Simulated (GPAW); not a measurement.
MnN:

```
Mn N
1.0
     0.00000    2.11547    2.11547
     2.11547    0.00000    2.11547
     2.11547    2.11547    0.00000
Mn N
1 1
Cartesian
  0.0000 0.0000 0.0000
  3.1732 3.1732 3.1732
```

Measurements of this composition are mostly on another form, of space group No. 139.

Base run:

* Program: GPAW 26.7.0
* Functional: PBE
* Potentials or basis: GPAW PAW data sets (gpaw-data 1.2.1)
* Cutoff: 800 eV
* Basis: pw
* k mesh: 8 × 8 × 8
* Occupations: fermi-dirac, width 0.05 eV
* Spin: collinear spin, ferromagnetic start
* Starting moments: [4.0, 0.0] μB
* Hubbard terms: Mn d U = 6 eV

Its results: band gap on the k mesh none (metal or under the smearing width); pressure 90.0 GPa; net moment 3.98 μB per cell; site moments Mn +4.00; N -0.11 μB.

Task: The run is repeated on the same cell with these changes: hubbard terms from Mn d U = 6 eV to Mn d U = 3 eV. What comes out?

Result: Band gap on the k mesh none (metal or under the smearing width); pressure 51.3 GPa; net moment 3.03 μB per cell; site moments Mn +3.12; N -0.08 μB.

Caveats: the pressure on the cell as given is tens of GPa; a cell with one magnetic atom can't hold antiferromagnetic order, which such compounds often take.

Run times: two timed runs behind this (PBE+U single point; inputs of 2 atoms) took 20 s of wall time each, on one thread of Arm Neoverse V2. The hosts were shared, so the times are rough.
